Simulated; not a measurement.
TlBiTe2 (R-3m) from a database structure, relaxed with r2SCAN+rVV10. Space group R-3m (No. 166), trigonal; a = 4.525 Å, c = 23.452 Å in the conventional setting, 34.66 Å³ an atom. Tl has 6 Te at 3.38 Å; Bi has 6 Te at 3.15 Å; Te has 3 Bi at 3.15 Å and 3 Tl at 3.38 Å.

```cif
data_structure
_symmetry_space_group_name_H-M 'R-3m:H'
_symmetry_Int_Tables_number 166
_cell_length_a 4.5250
_cell_length_b 4.5250
_cell_length_c 23.4525
_cell_angle_alpha 90.000
_cell_angle_beta 90.000
_cell_angle_gamma 120.000
_cell_volume 415.87
loop_
_atom_site_label
_atom_site_type_symbol
_atom_site_symmetry_multiplicity
_atom_site_Wyckoff_symbol
_atom_site_fract_x
_atom_site_fract_y
_atom_site_fract_z
_atom_site_occupancy
Tl1 Tl 3 b 0.66667 0.33333 0.83333 1
Bi1 Bi 3 a 0.00000 0.00000 0.00000 1
Te1 Te 6 c 0.00000 0.00000 0.74202 1
```

5 runs of a PAW code on this cell differ in the functional (and in the settings that go with it). Levels are in eV from each run's valence top; v1 is the last filled band, c1 the first empty one.

Run A, mean stress +0.9 GPa (compression positive):
```
point     v5     v3     v1    c1    c2    c3
    Γ  -1.95  -1.13   0.00  0.57  1.18  1.18
    T  -1.92  -1.24  -0.54  1.47  1.52  1.52
   H₂  -3.98  -2.19  -1.35  2.14  2.20  3.34
```

Run B, mean stress +0.6 GPa (compression positive):
```
point     v5     v3     v1    c1    c2    c3
    Γ  -2.09  -1.21   0.00  0.86  1.51  1.51
    T  -2.05  -1.34  -0.57  1.80  1.86  1.86
   H₂  -4.21  -2.34  -1.44  2.50  2.56  3.77
```

Run C, mean stress +0.4 GPa (compression positive):
```
point     v5     v3     v1    c1    c2    c3
    Γ  -2.08  -1.22   0.00  0.66  1.39  1.39
    T  -2.04  -1.34  -0.57  1.68  1.76  1.76
   H₂  -4.28  -2.37  -1.46  2.34  2.43  3.65
```

Run D, mean stress -2.1 GPa (compression positive):
```
point     v5     v3     v1    c1    c2    c3
    Γ  -1.78  -0.96  -0.04  0.25  1.05  1.05
    T  -1.75  -1.09  -0.63  1.30  1.40  1.40
   H₂  -3.79  -2.08  -1.31  1.87  1.96  3.08
```

Run E, mean stress +5.4 GPa (compression positive):
```
point     v5     v3     v1    c1    c2    c3
    Γ  -3.18  -2.11   0.00  4.59  5.10  5.10
    T  -3.13  -2.22  -0.47  5.49  5.55  5.55
   H₂  -6.00  -3.51  -2.09  6.40  6.44  8.17
```

Task: Match the runs to LDA, r2SCAN, r2SCANh, HSE06, Hartree-Fock.

Result: A is r2SCAN, B is r2SCANh, C is HSE06, D is LDA, E is Hartree-Fock. In order of the gap: LDA 0.25, r2SCAN 0.57, HSE06 0.66, r2SCANh 0.86, Hartree-Fock 4.59 eV.

No spin polarisation and no zero-point or thermal motion.

Spin-orbit coupling is left out; in compounds of Pb, Bi, Tl or Hg it can lower a gap by up to about 1 eV, split its edges or invert the bands.

The stress of a hybrid is loosely converged in these runs.

Timing: 8 timed runs behind this (inputs of 4 atoms) needed 4.7 s to 3 min of wall time each (median 42 s), on 2 threads of AMD EPYC 7R13 (Zen 3), plus one NVIDIA H100 GPU for 3 of the runs. For example: LDA single point, 4.7 s on 2 threads; r2SCAN single point, 11 s on 2 threads; r2SCAN+rVV10 relaxation, 61 s on 2 threads; r2SCANh single point, 1.9 min on one NVIDIA H100 GPU, with 2 threads; HSE06 single point, 3 min on one NVIDIA H100 GPU, with 2 threads. Each time covers all that its run computed. The hosts were shared with other jobs. The program was a development build.
